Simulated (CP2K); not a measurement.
# CaC2 (I4/mmm) in CP2K: equation of state

How stiff is CaC2 in PBEsol, and what volume does it want? The cell is scaled to several volumes.

All numbers are computed with CP2K 2026.2; they aren't measurements. Logs are shortened: lines on timing, memory, paths and dates and some standing lists are left out, and cuts for length are marked.

### Step 1. Starting point

Symmetry: I4/mmm, No. 139, tetragonal system. Conventional cell: a = 3.869 Å, b = 3.869 Å, c = 6.404 Å, α = 90.00°, β = 90.00°, γ = 90.00°. Around Ca (site symmetry 4/mmm) lie 10 C at 2.58 to 2.81 Å. Around C (site symmetry 4mm) lie 1 C at 1.25 Å.

The cell comes from a database or a generator and needn't be the stable form of this composition.

### Step 2. Single point, PBEsol, 15.97 Å³/atom

Input file cac2_eos.inp:

```
&GLOBAL
  PROJECT cac2_eos
  RUN_TYPE ENERGY_FORCE
  PRINT_LEVEL LOW
&END GLOBAL
&FORCE_EVAL
  METHOD QS
  STRESS_TENSOR ANALYTICAL
  &DFT
    BASIS_SET_FILE_NAME BASIS_MOLOPT_UZH
    POTENTIAL_FILE_NAME POTENTIAL_UZH
    &MGRID
      CUTOFF 450
      REL_CUTOFF 60
      NGRIDS 5
    &END MGRID
    &QS
      METHOD GPW
      EPS_DEFAULT 1.0E-10
    &END QS
    &KPOINTS
      SCHEME MONKHORST-PACK 10 10 10
      GAMMA_CENTERED T
      SYMMETRY T
      SYMMETRY_BACKEND SPGLIB
    &END KPOINTS
    &SCF
      SCF_GUESS ATOMIC
      EPS_SCF 1.0E-6
      MAX_SCF 100
      ADDED_MOS 12
      CHOLESKY OFF
      EPS_EIGVAL 1.0E-7
      &DIAGONALIZATION ON
        ALGORITHM STANDARD
      &END DIAGONALIZATION
      &MIXING ON
        METHOD BROYDEN_MIXING
        ALPHA 0.4
        BETA 1.5
        NBUFFER 8
      &END MIXING
      &SMEAR ON
        METHOD FERMI_DIRAC
        ELECTRONIC_TEMPERATURE [K] 580.226
      &END SMEAR
    &END SCF
    &XC
      &XC_FUNCTIONAL
        &GGA_X_PBE_SOL
        &END GGA_X_PBE_SOL
        &GGA_C_PBE_SOL
        &END GGA_C_PBE_SOL
      &END XC_FUNCTIONAL
    &END XC
    &PRINT
      &KPOINTS ON
      &END KPOINTS
      &MULLIKEN ON
      &END MULLIKEN
      &MO ON
        ENERGIES T
        OCCUPATION_NUMBERS T
        &EACH
          QS_SCF 0
        &END EACH
        ADD_LAST NUMERIC
      &END MO
    &END PRINT
  &END DFT
  &SUBSYS
    &CELL
      ABC 4.2114770037 4.2114770037 4.2114770038
      ALPHA_BETA_GAMMA 125.3171103507 125.3171103500 81.0134475243
      PERIODIC XYZ
    &END CELL
    &COORD
      SCALED
      Ca  0.0000000000 0.0000000000 0.0000000000
      C   0.4021072800 0.4021072800 0.0000000000
      C   0.5978927200 0.5978927200 0.0000000000
    &END COORD
    &KIND Ca
      BASIS_SET TZVP-MOLOPT-PBE-GTH-q10
      POTENTIAL GTH-PBE-q10
    &END KIND
    &KIND C
      BASIS_SET TZVP-MOLOPT-PBE-GTH-q4
      POTENTIAL GTH-PBE-q4
    &END KIND
    &PRINT
      &ATOMIC_COORDINATES ON
      &END ATOMIC_COORDINATES
      &CELL ON
      &END CELL
      &SYMMETRY ON
      &END SYMMETRY
    &END PRINT
  &END SUBSYS
  &PRINT
    &FORCES ON
    &END FORCES
    &STRESS_TENSOR ON
    &END STRESS_TENSOR
  &END PRINT
&END FORCE_EVAL
```

Potentials or basis: POTENTIAL_UZH Ca GTH-PBE-q10, C GTH-PBE-q4; TZVP-MOLOPT-PBE-GTH basis.

Command:

```
$ OMP_NUM_THREADS=1 cp2k.psmp -i cac2_eos.inp -o cac2_eos.out
```

cac2_eos.out:

```text

 CP2K| version string:                                       CP2K version 2026.2
 CP2K| Input file name                                              cac2_eos.inp

 GLOBAL| Force Environment number                                              1
 GLOBAL| Basis set file name                                    BASIS_MOLOPT_UZH
 GLOBAL| Potential file name                                       POTENTIAL_UZH
 GLOBAL| MM Potential file name                                     MM_POTENTIAL
 GLOBAL| Coordinate file name                                      __STD_INPUT__
 GLOBAL| Method name                                                        CP2K
 GLOBAL| Project name                                                   cac2_eos
 GLOBAL| Run type                                                   ENERGY_FORCE
 GLOBAL| FFT library                                                       FFTW3
[... 8 lines left out ...]
 GLOBAL| CPU model name                                                  UNKNOWN

 CELL| Volume [angstrom^3]:                                            47.922939
 CELL| Vector a [angstrom]:       4.211     0.000     0.000   |a| =     4.211477
 CELL| Vector b [angstrom]:       0.658     4.160     0.000   |b| =     4.211477
 CELL| Vector c [angstrom]:      -2.435    -2.080     2.736   |c| =     4.211477
 CELL| Angle (b,c), alpha [degree]:                                   125.317110
 CELL| Angle (a,c), beta  [degree]:                                   125.317110
 CELL| Angle (a,b), gamma [degree]:                                    81.013448
 CELL| Numerically orthorhombic:                                              NO
 CELL| Periodicity                                                           XYZ

 CELL_REF| Volume [angstrom^3]:                                        47.922939
 CELL_REF| Vector a [angstrom     4.211     0.000     0.000   |a| =     4.211477
 CELL_REF| Vector b [angstrom     0.658     4.160     0.000   |b| =     4.211477
 CELL_REF| Vector c [angstrom    -2.435    -2.080     2.736   |c| =     4.211477
 CELL_REF| Angle (b,c), alpha [degree]:                               125.317110
 CELL_REF| Angle (a,c), beta  [degree]:                               125.317110
 CELL_REF| Angle (a,b), gamma [degree]:                                81.013448
 CELL_REF| Numerically orthorhombic:                                          NO
 CELL_REF| Periodicity                                                       XYZ
[... 10 lines left out ...]

  Total number of            - Atomic kinds:                                   2
                             - Atoms:                                          3
                             - Shell sets:                                     3
                             - Shells:                                        21
                             - Primitive Cartesian functions:                 16
                             - Cartesian basis functions:                     52
                             - Spherical basis functions:                     49

  Maximum angular momentum of- Orbital basis functions:                        2
                             - Local part of the GTH pseudopotential:          2
                             - Non-local part of the GTH pseudopotential:      3

 MODULE QUICKSTEP: ATOMIC COORDINATES IN ANGSTROM

   Atom Kind Element         X             Y             Z       Z(eff)     Mass
      1    1 Ca   20      0.000000      0.000000      0.000000  10.0000  40.0780
      2    2 C     6      1.957989      1.672678      0.000000   4.0000  12.0107
      3    2 C     6      2.911331      2.487103      0.000000   4.0000  12.0107

 Crystal Symmetry Information
       International Symbol:                                              I4/mmm
       Point Group Symbol:                                                 4/mmm
       Schoenflies Symbol:                                                D4h^17
       Number of Symmetry Operations:                                         16

 SCF PARAMETERS         Density guess:                                    ATOMIC
[... 9 lines left out ...]
                        --------------------------------------------------------
                        level_shift [a.u.]:                             0.000000
                        added MOs                                        12    0
                        --------------------------------------------------------
                        Mixing method:                            BROYDEN_MIXING
[... 11 lines left out ...]
 *******************************************************************************
 BRILLOUIN| K-point scheme                                        Monkhorst-Pack
 BRILLOUIN| K-Point grid                                            10   10   10
 BRILLOUIN| Gamma-centered k-point mesh                                     ON
 BRILLOUIN| K-point symmetry accuracy                               0.100000E-05
 BRILLOUIN| K-Point point group symmetrization                                ON
 BRILLOUIN| Symmetry backend                                             SPGLIB
 BRILLOUIN| Symmetry reduction method                                    SPGLIB
 BRILLOUIN| Wavefunction type                                            COMPLEX
 BRILLOUIN| List of Kpoints [2 Pi/Bohr]                                      102
 BRILLOUIN| Number           Weight            X              Y              Z
 BRILLOUIN|     1           0.00800       -0.40000       -0.40000       -0.40000
 BRILLOUIN|     2           0.00800       -0.40000       -0.40000       -0.30000
 BRILLOUIN|     3           0.00800       -0.40000       -0.40000       -0.20000
 BRILLOUIN|     4           0.00400       -0.40000       -0.40000       -0.10000
 BRILLOUIN|     5           0.00800       -0.40000       -0.40000        0.30000
 BRILLOUIN|     6           0.00200       -0.40000       -0.40000        0.40000
[... 32 lines left out ...]
 BRILLOUIN|    39           0.01600       -0.40000        0.30000       -0.20000
 BRILLOUIN|    40           0.01600       -0.40000        0.30000       -0.10000
 [... further k-points ...]
 *******************************************************************************

 Extrapolation method: initial_guess

 Number of electrons:                                                         18
 Number of occupied orbitals:                                                  9
 Number of molecular orbitals:                                                21

 Number of orbital functions:                                                 49
 Number of independent orbital functions:                                     49

 SCF WAVEFUNCTION OPTIMIZATION

  Step     Update method      Time    Convergence         Total energy    Change
  ------------------------------------------------------------------------------
     1 NoMix/Diag. 0.40E+00    3.2     1.01872834       -48.0930208467 -4.81E+01
     2 Broy./Diag. 0.40E+00    2.8     0.07569658       -46.7566218638  1.34E+00
     3 Broy./Diag. 0.40E+00    2.8     0.14486573       -47.5752619078 -8.19E-01
     4 Broy./Diag. 0.40E+00    2.8     0.01736801       -48.0023894587 -4.27E-01
     5 Broy./Diag. 0.40E+00    2.8     0.01435506       -47.9597291905  4.27E-02
     6 Broy./Diag. 0.40E+00    2.8     0.00228978       -48.0049864555 -4.53E-02
     7 Broy./Diag. 0.40E+00    2.8     0.00181837       -48.0039212982  1.07E-03
     8 Broy./Diag. 0.40E+00    2.8     0.00031281       -48.0084793697 -4.56E-03
     9 Broy./Diag. 0.40E+00    2.8     0.00004095       -48.0079212965  5.58E-04
    10 Broy./Diag. 0.40E+00    2.8     0.00011057       -48.0075886710  3.33E-04
    11 Broy./Diag. 0.40E+00    2.8     0.00001316       -48.0074545422  1.34E-04
    12 Broy./Diag. 0.40E+00    2.8     0.00001028       -48.0075052652 -5.07E-05
    13 Broy./Diag. 0.40E+00    2.9     0.00000532       -48.0075045847  6.81E-07
    14 Broy./Diag. 0.40E+00    2.8     0.00000171       -48.0074886799  1.59E-05
    15 Broy./Diag. 0.40E+00    2.8     0.00000140       -48.0074804329  8.25E-06
    16 Broy./Diag. 0.40E+00    2.9     0.00000005       -48.0074772910  3.14E-06

  *** SCF run converged in    16 steps ***

  Electronic density on regular grids:        -17.9999999994        0.0000000006
  Core density on regular grids:               17.9999999989       -0.0000000011
  Total charge density on r-space grids:       -0.0000000005
  Total charge density g-space grids:          -0.0000000005

  Overlap energy of the core charge distribution:               0.00000504183720
  Self energy of the core charge distribution:               -104.08236834480414
  Core Hamiltonian energy:                                     26.01477699235605
  Hartree energy:                                              38.50350589102388
  Exchange-correlation energy:                                 -8.44339686855445
  Electronic entropic energy:                                  -0.00000000283473
  Fermi energy:                                                 0.16366868308909

  Total energy:                                               -48.00747729097620
  Total energy (extrapolated to T->0):                        -48.00747728955884

 MO| EIGENVALUES AND OCCUPATION NUMBERS FOR K POINT 1
 MO|
 MO|  Index      Eigenvalue [a.u.]        Eigenvalue [eV]             Occupation
 MO|      1              -1.288587             -35.064229               2.000000
 MO|      2              -0.595461             -16.203328               2.000000
 MO|      3              -0.595183             -16.195756               2.000000
 MO|      4              -0.591225             -16.088050               2.000000
 MO|      5              -0.324504              -8.830206               2.000000
 MO|      6              -0.015518              -0.422262               2.000000
[... 13 lines left out ...]
 MO|     20               0.637183              17.338639               0.000000
 MO|     21               0.940683              25.597288               0.000000
 MO| Sum:                                                              18.000000
 MO| E(Fermi):            0.163669 a.u.          4.453651 eV
[... 328 lines left out ...]
 MO|      1              -1.288410             -35.059430               2.000000
 MO|      2              -0.597046             -16.246445               2.000000
 MO|      3              -0.596318             -16.226634               2.000000
 MO|      4              -0.589733             -16.047454               2.000000
 MO|      5              -0.324975              -8.843015               2.000000
 MO|      6               0.007634               0.207730               2.000000
[... 13 lines left out ...]
 MO|     20               0.693656              18.875338               0.000000
 MO|     21               0.812343              22.104980               0.000000
 MO| Sum:                                                              18.000000
 MO| E(Fermi):            0.163669 a.u.          4.453651 eV

 [... the levels of further k-points ...]

 !-----------------------------------------------------------------------------!
                     Mulliken Population Analysis

 #  Atom  Element  Kind  Atomic population                           Net charge
       1     Ca       1          9.089035                              0.910965
       2     C        2          4.455485                             -0.455485
       3     C        2          4.455480                             -0.455480
 # Total charge                             18.000000                 -0.000000

 !-----------------------------------------------------------------------------!

 ENERGY| Total FORCE_EVAL ( QS ) energy [hartree]            -48.007477147586428

 FORCES| Atomic forces [hartree/bohr]
 FORCES|   Atom     x               y               z               |f|
 FORCES|      1  7.65478244E-09  3.26081126E-08 -4.88655431E-10   3.34981117E-08
 FORCES|      2 -1.47961646E-02 -1.26401204E-02  4.48649833E-09   1.94601935E-02
 FORCES|      3  1.47961569E-02  1.26400875E-02 -3.86503820E-09   1.94601663E-02
 FORCES| Sum    -8.05463821E-11 -2.93801662E-10  1.32804702E-10
 FORCES| Total atomic force                                       3.32331499E-10

 STRESS| Analytical stress tensor [bar]
 STRESS|                        x                   y                   z
 STRESS|      x        4.18687967463E+03   1.39940391499E+04  -9.34852399049E-02
 STRESS|      y        1.39940391499E+04  -2.39265085273E+02  -8.22407415683E-02
 STRESS|      z       -9.34852399049E-02  -8.22407415683E-02  -1.21944501459E+04
 STRESS| 1/3 Trace                                            -2.74894518552E+03
 STRESS| Determinant                                           2.40029344658E+12

 STRESS| Eigenvectors and eigenvalues of the analytical stress tensor [bar]
 STRESS|                        1                   2                   3
 STRESS| Eigenvalues  -1.21944501571E+04  -1.21941431847E+04   1.61417577853E+04
 STRESS|      x          -0.003822227692     -0.649526005186      0.760329770009
 STRESS|      y           0.004480954745      0.760316565797      0.649537251294
 STRESS|      z           0.999982655660     -0.005889682560     -0.000004393603
```

Wall time 51 s (1 thread of Arm Neoverse V2, shared host); peak memory 0.3 GiB.

What came out:

| Item | Value |
| --- | --- |
| Free energy | -1306.3499 eV |
| Pressure | -0.3 GPa |
| Largest force | 1.001 eV/Å |
| Band gap on the k mesh | 1.21 eV, indirect (least direct gap 2.29 eV) |
| Mulliken charges | Ca +0.91; C -0.46 e |

Caveat: Mulliken charges move with the basis; the potentials were made for another functional, which shifts forces and pressure; the basis of atomic orbitals isn't converged, which shifts pressures, moduli and gaps.

### Step 3. Single point, PBEsol, 15.65 Å³/atom (volume scaled by 0.98)

Changes to cac2_eos.inp since step 2:

```diff
@@ -11,2 +11,3 @@
     POTENTIAL_FILE_NAME POTENTIAL_UZH
+    WFN_RESTART_FILE_NAME previous-RESTART.kp
     &MGRID
@@ -27,3 +28,3 @@
     &SCF
-      SCF_GUESS ATOMIC
+      SCF_GUESS RESTART
       EPS_SCF 1.0E-6
@@ -72,4 +73,4 @@
     &CELL
-      ABC 4.2114770037 4.2114770037 4.2114770038
-      ALPHA_BETA_GAMMA 125.3171103507 125.3171103500 81.0134475243
+      ABC 4.1832112057 4.1832112056 4.1832112058
+      ALPHA_BETA_GAMMA 125.3171103500 125.3171103503 81.0134475247
       PERIODIC XYZ
```

Potentials or basis: POTENTIAL_UZH Ca GTH-PBE-q10, C GTH-PBE-q4; TZVP-MOLOPT-PBE-GTH basis.

Command:

```
$ OMP_NUM_THREADS=1 cp2k.psmp -i cac2_eos.inp -o cac2_eos.out
```

It took 35 s on 1 thread of Arm Neoverse V2, shared host; peak memory 0.3 GiB.

The run converged. Its results:

```yaml
Free_energy: -1306.3457 eV
Pressure: 1.7 GPa
Largest_force: 1.603 eV/Å
Band_gap_on_the_k_mesh: 1.17 eV, indirect (least direct gap 2.27 eV)
Mulliken_charges: Ca +0.89; C -0.44 e
```

Caveat: Mulliken charges move with the basis; the potentials were made for another functional, which shifts forces and pressure; the basis of atomic orbitals isn't converged, which shifts pressures, moduli and gaps.

### Step 4. Single point, PBEsol, 16.29 Å³/atom (volume scaled by 1.02)

Changes to cac2_eos.inp since step 3:

```diff
@@ -73,4 +73,4 @@
     &CELL
-      ABC 4.1832112057 4.1832112056 4.1832112058
-      ALPHA_BETA_GAMMA 125.3171103500 125.3171103503 81.0134475247
+      ABC 4.2393683927 4.2393683927 4.2393683927
+      ALPHA_BETA_GAMMA 125.3171103508 125.3171103502 81.0134475240
       PERIODIC XYZ
```

Command:

```
$ OMP_NUM_THREADS=1 cp2k.psmp -i cac2_eos.inp -o cac2_eos.out
```

It took 34 s on 1 thread of Arm Neoverse V2, shared host; peak memory 0.33 GiB.

The run converged. Its results:

```
Free energy            : -1306.3428 eV
Pressure               : -2.1 GPa
Largest force          : 0.435 eV/Å
Band gap on the k mesh : 1.25 eV, indirect (least direct gap 2.31 eV)
Mulliken charges       : Ca +0.93; C -0.47 e
```

Caveat: Mulliken charges move with the basis; the potentials were made for another functional, which shifts forces and pressure; the basis of atomic orbitals isn't converged, which shifts pressures, moduli and gaps.

### Step 5. Single point, PBEsol, 15.34 Å³/atom (volume scaled by 0.96)

Changes to cac2_eos.inp since step 4:

```diff
@@ -73,4 +73,4 @@
     &CELL
-      ABC 4.2393683927 4.2393683927 4.2393683927
-      ALPHA_BETA_GAMMA 125.3171103508 125.3171103502 81.0134475240
+      ABC 4.1545581749 4.1545581749 4.1545581750
+      ALPHA_BETA_GAMMA 125.3171103509 125.3171103507 81.0134475242
       PERIODIC XYZ
```

Command:

```
$ OMP_NUM_THREADS=1 cp2k.psmp -i cac2_eos.inp -o cac2_eos.out
```

Wall time 35 s (1 thread of Arm Neoverse V2, shared host); peak memory 0.3 GiB.

It converged, with:

```
Free energy            : -1306.3292 eV
Pressure               : 3.9 GPa
Largest force          : 2.244 eV/Å
Band gap on the k mesh : 1.12 eV, indirect (least direct gap 2.25 eV)
Mulliken charges       : Ca +0.86; C -0.43 e
```

Caveat: Mulliken charges move with the basis; the potentials were made for another functional, which shifts forces and pressure; the basis of atomic orbitals isn't converged, which shifts pressures, moduli and gaps.

### Step 6. Single point, PBEsol, 16.61 Å³/atom (volume scaled by 1.04)

Changes to cac2_eos.inp since step 5:

```diff
@@ -73,4 +73,4 @@
     &CELL
-      ABC 4.1545581749 4.1545581749 4.1545581750
-      ALPHA_BETA_GAMMA 125.3171103509 125.3171103507 81.0134475242
+      ABC 4.2668975303 4.2668975302 4.2668975303
+      ALPHA_BETA_GAMMA 125.3171103503 125.3171103507 81.0134475247
       PERIODIC XYZ
```

Potentials or basis: POTENTIAL_UZH Ca GTH-PBE-q10, C GTH-PBE-q4; TZVP-MOLOPT-PBE-GTH basis.

Command:

```
$ OMP_NUM_THREADS=1 cp2k.psmp -i cac2_eos.inp -o cac2_eos.out
```

Wall time 34 s (1 thread of Arm Neoverse V2, shared host); peak memory 0.33 GiB.

The run converged. Its results:

```
Free energy            : -1306.3256 eV
Pressure               : -3.7 GPa
Largest force          : 0.100 eV/Å
Band gap on the k mesh : 1.28 eV, indirect (least direct gap 2.33 eV)
Mulliken charges       : Ca +0.96; C -0.48 e
```

Caveat: Mulliken charges move with the basis; the potentials were made for another functional, which shifts forces and pressure; the basis of atomic orbitals isn't converged, which shifts pressures, moduli and gaps.

[end of part 1 of 2]
